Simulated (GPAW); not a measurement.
# Hf (P6_3/mmc) in GPAW: a series of runs

One crystal, Hf, is run at these levels: PBE+D4, PBEsol+D3(BJ), revPBE+D4; tasks: relaxation of cell and atoms.

All numbers are computed with GPAW 26.7.0; they aren't measurements. Logs are shortened: lines on timing, memory, paths and dates and some standing lists are left out, and cuts for length are marked. The log counts tension as positive stress, the text compression.

## Step 1: Starting point

It takes space group P6_3/mmc (No. 194, hexagonal). Conventional cell: a = 3.197 Å, b = 3.197 Å, c = 5.058 Å, α = 90.00°, β = 90.00°, γ = 120.00°. Around Hf (site symmetry -6m2) lie 12 Hf at 3.13 to 3.20 Å.

## Step 2: Relaxation of cell and atoms, PBE+D4

The input, run.py:

```python
from ase.calculators.mixing import SumCalculator
from ase.filters import FrechetCellFilter
from ase.io import read, write
from ase.optimize import LBFGS
from dftd4.ase import DFTD4
from gpaw import GPAW, PW

atoms = read('Hf.xyz')

calc = GPAW(mode=PW(600),
            xc='PBE',
            kpts={'size': (10, 10, 5), 'gamma': True},
            occupations={'name': 'fermi-dirac', 'width': 0.05},
            nbands=24,
            convergence={'density': 1e-05, 'forces': 0.0001},
            maxiter=150,
            txt='gpaw.txt')
atoms.calc = SumCalculator([calc, DFTD4(method='pbe')])
opt = LBFGS(FrechetCellFilter(atoms), trajectory='relax.traj', logfile='-')
done = opt.run(fmax=0.02, steps=60)
calc.write('gs.gpw')
write('result.traj', atoms)
print('Converged:', done)
print('Cell:', atoms.cell.cellpar().round(4))
print('Volume:', round(atoms.get_volume(), 4))
print(atoms.get_scaled_positions().round(5))
```

The input, Hf.xyz:

```xyz
2
Lattice="3.1967000000 0.0000000000 0.0000000000 -1.5983500000 2.7684234083 0.0000000000 0.0000000000 0.0000000000 5.0578000000" Properties=species:S:1:pos:R:3 pbc="T T T"
Hf     1.5983500002      0.9228078027      3.7933500000
Hf    -0.0000000002      1.8456156056      1.2644500000
```

Potentials or basis: GPAW PAW data sets (gpaw-data 1.2.1), pw.

Command:

```sh
$ OMP_NUM_THREADS=1 python run.py
```

gpaw.txt:

```text
__  _  _
 | _ |_)|_||  |
 |__||  | ||/\| - 26.7.0

Input parameters:
  mode=PW(ecut=600.0),
  convergence={'density': 1e-05, 'forces': 0.0001},
  kpts=MonkhorstPack(size=(10, 10, 5), gamma=True),
  maxiter=150,
  nbands=24,
  occupations=Occupations(name='fermi-dirac', width=0.05),
  xc=XC(name='PBE')

Diagonalizing LCAO Hamiltonian
Converting LCAO to pw mode

           Hf

        Hf

Atoms  # Å, Bohr magnetons
|   | symbol |         x |        y |        z |    initial magnetic moments |
|---|--------|-----------|----------|----------|-----------------------------|
| 0 |     Hf |  1.598350 | 0.922808 | 3.793350 | ( 0.0000,  0.0000,  0.0000) |
| 1 |     Hf | -0.000000 | 1.845616 | 1.264450 | ( 0.0000,  0.0000,  0.0000) |

Unit cell  # Å
| periodic |         x |        y |        z |  lengths |     angles |
|----------|-----------|----------|----------|----------|------------|
|      yes |  3.196700 | 0.000000 | 0.000000 | 3.196700 |  90.000000 |
|      yes | -1.598350 | 2.768423 | 0.000000 | 3.196700 |  90.000000 |
|      yes |  0.000000 | 0.000000 | 5.057800 | 5.057800 | 120.000000 |

Number of symmetries: 12
Symmetry operations  # r_c * U_cc + t_c -> r_c
|    | kind |            matrix            |
|----|------|------------------------------|
|  0 |  σ   |  1, 1, 0,  0,-1, 0,  0, 0, 1 |
|  1 |  S6  |  1, 1, 0, -1, 0, 0,  0, 0,-1 |
|  2 |  E   |  1, 0, 0,  0, 1, 0,  0, 0, 1 |
|  3 |  C2  |  1, 0, 0, -1,-1, 0,  0, 0,-1 |
|  4 |  C2  |  0, 1, 0,  1, 0, 0,  0, 0,-1 |
|  5 |  C3  |  0, 1, 0, -1,-1, 0,  0, 0, 1 |
|  6 |  S6  |  0,-1, 0,  1, 1, 0,  0, 0,-1 |
|  7 |  σ   |  0,-1, 0, -1, 0, 0,  0, 0, 1 |
|  8 |  σ   | -1, 0, 0,  1, 1, 0,  0, 0, 1 |
|  9 |  i   | -1, 0, 0,  0,-1, 0,  0, 0,-1 |
| 10 |  C3  | -1,-1, 0,  1, 0, 0,  0, 0, 1 |
| 11 |  C2  | -1,-1, 0,  0, 1, 0,  0, 0,-1 |

BZ-sampling:
  Number of BZ points: 500
  Number of IBZ points: 58

  Monkhorst-Pack size: [10, 10, 5]
  Monkhorst-Pack shift: [0.05, 0.05, 0.0]

K-points  # in reciprocal-cell coordinates
|     |                                coordinates |     weight |
|-----|--------------------------------------------|------------|
|   0 | (  0.00000000,   0.00000000,   0.00000000) | 0.00200000 |
|   1 | (  0.00000000,   0.00000000,   0.20000000) | 0.00400000 |
|   2 | (  0.00000000,   0.00000000,   0.40000000) | 0.00400000 |
|   3 | (  0.10000000,   0.00000000,  -0.40000000) | 0.01200000 |
|   4 | (  0.10000000,   0.00000000,  -0.20000000) | 0.01200000 |
|   5 | (  0.10000000,   0.00000000,   0.00000000) | 0.01200000 |
|   6 | (  0.10000000,   0.00000000,   0.20000000) | 0.01200000 |
|   7 | (  0.10000000,   0.00000000,   0.40000000) | 0.01200000 |
|   8 | (  0.20000000,  -0.10000000,   0.00000000) | 0.01200000 |
|   9 | (  0.20000000,  -0.10000000,   0.20000000) | 0.02400000 |
| ... |                                            |            |
|  57 | (  0.50000000,   0.50000000,   0.40000000) | 0.01200000 |

Plane wave coefficients: 1518
Cutoff: 600.0 eV
[... 115 lines left out ...]
Fermi level: 9.955
Eigenvalues  # (at kpt = [0.000, 0.000, 0.000])
| band index |      eig [eV] | occ [0-2] |
|------------|---------------|-----------|
|          0 |       -51.810 |     2.000 |
|        ... |               |           |
|          2 |       -21.136 |     2.000 |
|          3 |       -20.397 |     2.000 |
|          4 |       -20.397 |     2.000 |
|          5 |       -20.276 |     2.000 |
|          6 |       -20.270 |     2.000 |
|          7 |       -20.270 |     2.000 |
[... 8 lines left out ...]
|         16 |        12.605 |     0.000 |
|         17 |        12.605 |     0.000 |
|        ... |               |           |
|         23 |        27.627 |     0.000 |

No gap
No difference between direct/indirect transitions

Stress tensor  # eV/Ang^3
|         x |         y |         z |
|-----------|-----------|-----------|
| -0.006615 |  0.000000 |  0.000000 |
|  0.000000 | -0.006615 |  0.000000 |
|  0.000000 |  0.000000 | -0.003722 |

Forces  # eV/Ang
|        x |       y |        z |
|----------|---------|----------|
| -0.00000 | 0.00000 |  0.00000 |  # Hf   0
|  0.00000 | 0.00000 | -0.00000 |  # Hf   1

Interpolating wave functions to new cell

           Hf

        Hf

Atoms  # Å, Bohr magnetons
|   | symbol |         x |        y |        z |    initial magnetic moments |
|---|--------|-----------|----------|----------|-----------------------------|
| 0 |     Hf |  1.597648 | 0.922402 | 3.789910 | ( 0.0000,  0.0000,  0.0000) |
| 1 |     Hf | -0.000000 | 1.844805 | 1.263303 | ( 0.0000,  0.0000,  0.0000) |

Unit cell  # Å
| periodic |         x |         y |         z |  lengths |     angles |
|----------|-----------|-----------|-----------|----------|------------|
|      yes |  3.195296 | -0.000000 |  0.000000 | 3.195296 |  90.000000 |
|      yes | -1.597648 |  2.767207 | -0.000000 | 3.195296 |  90.000000 |
|      yes |  0.000000 |  0.000000 |  5.053213 | 5.053213 | 120.000000 |

Number of symmetries: 12
Symmetry operations  # r_c * U_cc + t_c -> r_c
|    | kind |            matrix            |
|----|------|------------------------------|
|  0 |  σ   |  1, 1, 0,  0,-1, 0,  0, 0, 1 |
|  1 |  S6  |  1, 1, 0, -1, 0, 0,  0, 0,-1 |
|  2 |  E   |  1, 0, 0,  0, 1, 0,  0, 0, 1 |
|  3 |  C2  |  1, 0, 0, -1,-1, 0,  0, 0,-1 |
|  4 |  C2  |  0, 1, 0,  1, 0, 0,  0, 0,-1 |
|  5 |  C3  |  0, 1, 0, -1,-1, 0,  0, 0, 1 |
|  6 |  S6  |  0,-1, 0,  1, 1, 0,  0, 0,-1 |
|  7 |  σ   |  0,-1, 0, -1, 0, 0,  0, 0, 1 |
|  8 |  σ   | -1, 0, 0,  1, 1, 0,  0, 0, 1 |
|  9 |  i   | -1, 0, 0,  0,-1, 0,  0, 0,-1 |
| 10 |  C3  | -1,-1, 0,  1, 0, 0,  0, 0, 1 |
| 11 |  C2  | -1,-1, 0,  0, 1, 0,  0, 0,-1 |

BZ-sampling:
  Number of BZ points: 500
  Number of IBZ points: 58

  Monkhorst-Pack size: [10, 10, 5]
  Monkhorst-Pack shift: [0.05, 0.05, 0.0]

K-points  # in reciprocal-cell coordinates
|     |                                coordinates |     weight |
|-----|--------------------------------------------|------------|
|   0 | (  0.00000000,   0.00000000,   0.00000000) | 0.00200000 |
|   1 | (  0.00000000,   0.00000000,   0.20000000) | 0.00400000 |
|   2 | (  0.00000000,   0.00000000,   0.40000000) | 0.00400000 |
|   3 | (  0.10000000,   0.00000000,  -0.40000000) | 0.01200000 |
|   4 | (  0.10000000,   0.00000000,  -0.20000000) | 0.01200000 |
|   5 | (  0.10000000,   0.00000000,   0.00000000) | 0.01200000 |
|   6 | (  0.10000000,   0.00000000,   0.20000000) | 0.01200000 |
|   7 | (  0.10000000,   0.00000000,   0.40000000) | 0.01200000 |
|   8 | (  0.20000000,  -0.10000000,   0.00000000) | 0.01200000 |
|   9 | (  0.20000000,  -0.10000000,   0.20000000) | 0.02400000 |
| ... |                                            |            |
|  57 | (  0.50000000,   0.50000000,   0.40000000) | 0.01200000 |

Plane wave coefficients: 1508
Cutoff: 600.0 eV
[... 112 lines left out ...]
Fermi level: 9.976
Eigenvalues  # (at kpt = [0.000, 0.000, 0.000])
| band index |      eig [eV] | occ [0-2] |
|------------|---------------|-----------|
|          0 |       -51.784 |     2.000 |
|        ... |               |           |
|          2 |       -21.114 |     2.000 |
|          3 |       -20.370 |     2.000 |
|          4 |       -20.370 |     2.000 |
|          5 |       -20.248 |     2.000 |
|          6 |       -20.243 |     2.000 |
|          7 |       -20.243 |     2.000 |
[... 8 lines left out ...]
|         16 |        12.627 |     0.000 |
|         17 |        12.627 |     0.000 |
|        ... |               |           |
|         23 |        27.674 |     0.000 |

No gap
No difference between direct/indirect transitions

Stress tensor  # eV/Ang^3
|         x |         y |         z |
|-----------|-----------|-----------|
| -0.007716 | -0.000000 |  0.000000 |
| -0.000000 | -0.007716 | -0.000000 |
|  0.000000 | -0.000000 | -0.005294 |

Forces  # eV/Ang
|       x |        y |        z |
|---------|----------|----------|
| 0.00000 | -0.00000 | -0.00000 |  # Hf   0
| 0.00000 |  0.00000 |  0.00000 |  # Hf   1

Interpolating wave functions to new cell

           Hf

        Hf

Atoms  # Å, Bohr magnetons
|   | symbol |         x |        y |        z |    initial magnetic moments |
|---|--------|-----------|----------|----------|-----------------------------|
| 0 |     Hf |  1.596246 | 0.921593 | 3.781744 | ( 0.0000,  0.0000,  0.0000) |
| 1 |     Hf | -0.000000 | 1.843186 | 1.260581 | ( 0.0000,  0.0000,  0.0000) |

Unit cell  # Å
| periodic |         x |         y |        z |  lengths |     angles |
|----------|-----------|-----------|----------|----------|------------|
|      yes |  3.192492 | -0.000000 | 0.000000 | 3.192492 |  90.000000 |
|      yes | -1.596246 |  2.764779 | 0.000000 | 3.192492 |  90.000000 |
|      yes |  0.000000 |  0.000000 | 5.042325 | 5.042325 | 120.000000 |

Number of symmetries: 12
Symmetry operations  # r_c * U_cc + t_c -> r_c
|    | kind |            matrix            |
|----|------|------------------------------|
|  0 |  σ   |  1, 1, 0,  0,-1, 0,  0, 0, 1 |
|  1 |  S6  |  1, 1, 0, -1, 0, 0,  0, 0,-1 |
|  2 |  E   |  1, 0, 0,  0, 1, 0,  0, 0, 1 |
|  3 |  C2  |  1, 0, 0, -1,-1, 0,  0, 0,-1 |
|  4 |  C2  |  0, 1, 0,  1, 0, 0,  0, 0,-1 |
|  5 |  C3  |  0, 1, 0, -1,-1, 0,  0, 0, 1 |
|  6 |  S6  |  0,-1, 0,  1, 1, 0,  0, 0,-1 |
|  7 |  σ   |  0,-1, 0, -1, 0, 0,  0, 0, 1 |
|  8 |  σ   | -1, 0, 0,  1, 1, 0,  0, 0, 1 |
|  9 |  i   | -1, 0, 0,  0,-1, 0,  0, 0,-1 |
| 10 |  C3  | -1,-1, 0,  1, 0, 0,  0, 0, 1 |
| 11 |  C2  | -1,-1, 0,  0, 1, 0,  0, 0,-1 |

BZ-sampling:
  Number of BZ points: 500
  Number of IBZ points: 58

  Monkhorst-Pack size: [10, 10, 5]
  Monkhorst-Pack shift: [0.05, 0.05, 0.0]

K-points  # in reciprocal-cell coordinates
|     |                                coordinates |     weight |
|-----|--------------------------------------------|------------|
|   0 | (  0.00000000,   0.00000000,   0.00000000) | 0.00200000 |
|   1 | (  0.00000000,   0.00000000,   0.20000000) | 0.00400000 |
|   2 | (  0.00000000,   0.00000000,   0.40000000) | 0.00400000 |
|   3 | (  0.10000000,   0.00000000,  -0.40000000) | 0.01200000 |
|   4 | (  0.10000000,   0.00000000,  -0.20000000) | 0.01200000 |
|   5 | (  0.10000000,   0.00000000,   0.00000000) | 0.01200000 |
|   6 | (  0.10000000,   0.00000000,   0.20000000) | 0.01200000 |
|   7 | (  0.10000000,   0.00000000,   0.40000000) | 0.01200000 |
|   8 | (  0.20000000,  -0.10000000,   0.00000000) | 0.01200000 |
|   9 | (  0.20000000,  -0.10000000,   0.20000000) | 0.02400000 |
| ... |                                            |            |
|  57 | (  0.50000000,   0.50000000,   0.40000000) | 0.01200000 |

Plane wave coefficients: 1504
Cutoff: 600.0 eV
[... 113 lines left out ...]
Fermi level: 10.021
Eigenvalues  # (at kpt = [0.000, 0.000, 0.000])
| band index |      eig [eV] | occ [0-2] |
|------------|---------------|-----------|
|          0 |       -51.726 |     2.000 |
|        ... |               |           |
|          2 |       -21.066 |     2.000 |
|          3 |       -20.313 |     2.000 |
|          4 |       -20.313 |     2.000 |
|          5 |       -20.186 |     2.000 |
|          6 |       -20.182 |     2.000 |
|          7 |       -20.182 |     2.000 |
[... 8 lines left out ...]
|         16 |        12.672 |     0.000 |
|         17 |        12.672 |     0.000 |
|        ... |               |           |
|         23 |        26.019 |     0.000 |

No gap
No difference between direct/indirect transitions

Stress tensor  # eV/Ang^3
|         x |         y |         z |
|-----------|-----------|-----------|
| -0.010087 | -0.000000 |  0.000000 |
| -0.000000 | -0.010087 |  0.000000 |
|  0.000000 |  0.000000 | -0.008931 |

Forces  # eV/Ang
|        x |       y |        z |
|----------|---------|----------|
| -0.00000 | 0.00000 | -0.00004 |  # Hf   0
|  0.00000 | 0.00000 |  0.00004 |  # Hf   1

# Writing to gs.gpw (mode='')
```

Run time: 82 s. Hardware: 1 thread of Arm Neoverse V1, shared host; peak memory 0.27 GiB.

What came out:

| Quantity | Value |
| --- | --- |
| Free energy | -15.4552 eV |
| Relaxed volume | 22.25 Å³/atom |
| Relaxed cell | a = 3.192 Å, b = 3.192 Å, c = 5.042 Å, α = 90.00°, β = 90.00°, γ = 120.00° |
| Space group after relaxing (to 0.05 Å) | P6_3/mmc (No. 194) |
| Energy gained by relaxing | 0.4 meV/atom |
| Ionic steps | 3 |
| Pressure after relaxing | 0.0 GPa |
| Band gap on the k mesh | none (metal or under the smearing width) |
| Dispersion energy per atom | -0.210 eV |

Stress tensor (GPa, compression positive):
```
 0.10  0.00  0.00
 0.00  0.10  0.00
 0.00  0.00 -0.09
```

Step by step:
```csv
step,energy change (eV),largest force (eV/Å),pressure (GPa),volume (Å³)
1,0.0000,0.0000,-0.60,44.76
2,-0.0003,0.0000,-0.40,44.68
3,-0.0007,0.0000,0.04,44.51
```

Final structure:
```yaml
crystal:
  lattice:
    - [3.19249, 0.00000, 0.00000]
    - [-1.59625, 2.76478, 0.00000]
    - [0.00000, 0.00000, 5.04233]
  atoms:
    - { symbol: Hf, position: [0.66667, 0.33333, 0.75000] }
    - { symbol: Hf, position: [0.33333, 0.66667, 0.25000] }
```

Caveat: the real-space grid changes only in steps as the cell moves; pairwise dispersion overbinds metals, which lowers pressure and volume. The run has no spin-orbit coupling, so splittings on Hf are missing.

## Step 3: Relaxation of cell and atoms, PBEsol+D3(BJ)

The input, run.py:

```python
from ase.calculators.mixing import SumCalculator
from ase.filters import FrechetCellFilter
from ase.io import read, write
from ase.optimize import BFGS
from dftd3.ase import DFTD3
from gpaw import GPAW, PW, setup_paths

setup_paths.insert(0, '.')

atoms = read('Hf.xyz')

calc = GPAW(mode=PW(600),
            xc='PBEsol',
            kpts={'size': (10, 10, 5), 'gamma': True},
            occupations={'name': 'fermi-dirac', 'width': 0.05},
            nbands=24,
            convergence={'density': 1e-05, 'forces': 0.0001},
            maxiter=150,
            txt='gpaw.txt')
atoms.calc = SumCalculator([calc, DFTD3(method='pbesol', damping='d3bj')])
opt = BFGS(FrechetCellFilter(atoms), trajectory='relax.traj', logfile='-')
done = opt.run(fmax=0.05, steps=40)
calc.write('gs.gpw')
write('result.traj', atoms)
print('Converged:', done)
print('Cell:', atoms.cell.cellpar().round(4))
print('Volume:', round(atoms.get_volume(), 4))
print(atoms.get_scaled_positions().round(5))
```

Hf.xyz is that of step 2.

Potentials or basis: PAW data sets generated in the run's folder for this functional, pw.

Command:

```sh
$ gpaw-setup -f PBEsol Hf
$ OMP_NUM_THREADS=1 python run.py
```

It took 98 s on 1 thread of Arm Neoverse V1, shared host; peak memory 0.27 GiB.

Results (log left out):

```yaml
Free_energy: -17.2413 eV
Relaxed_volume: 20.88 Å³/atom
Relaxed_cell: a = 3.125 Å, b = 3.125 Å, c = 4.937 Å, α = 90.00°, β = 90.00°, γ = 120.00°
Space_group_after_relaxing_to_0.05_Å: P6_3/mmc (No. 194)
Energy_gained_by_relaxing: 35.1 meV/atom
Ionic_steps: 3
Pressure_after_relaxing: 0.3 GPa
Band_gap_on_the_k_mesh: none (metal or under the smearing width)
Dispersion_energy_per_atom: -0.549 eV
```

Stress tensor (GPa, compression positive):
```
0.24 0.00 0.00
0.00 0.24 0.00
0.00 0.00 0.34
```

Step by step:
| step | energy change (eV) | largest force (eV/Å) | pressure (GPa) | volume (Å³) |
| --- | --- | --- | --- | --- |
| 1 | 0.0000 | 0.0000 | -7.22 | 44.76 |
| 2 | -0.0373 | 0.0000 | -5.08 | 43.80 |
| 3 | -0.0702 | 0.0000 | 0.27 | 41.76 |

Final structure:
```xyz
2
Lattice="3.1253 0.0000 0.0000 -1.5626 2.7066 0.0000 0.0000 0.0000 4.9373" Properties=species:S:1:pos:R:3 pbc="T T T"
Hf    1.5626    0.9022    3.7030
Hf    0.0000    1.8044    1.2343
```

Levels at points of the mesh, in eV from the Fermi level:
```csv
k point,band 9,band 10,band 11,band 12,band 13,band 14,band 15,band 16
"(0.00, 0.00, 0.00)",-7.55,-3.88,0.95,1.20,1.20,1.53,2.10,2.10
"(0.50, 0.50, 0.00)",-3.43,-2.98,-2.42,-0.65,0.77,0.99,1.83,6.35
```

Caveat: the real-space grid changes only in steps as the cell moves; pairwise dispersion overbinds metals, which lowers pressure and volume.

(Part 1 of 2 ends here.)
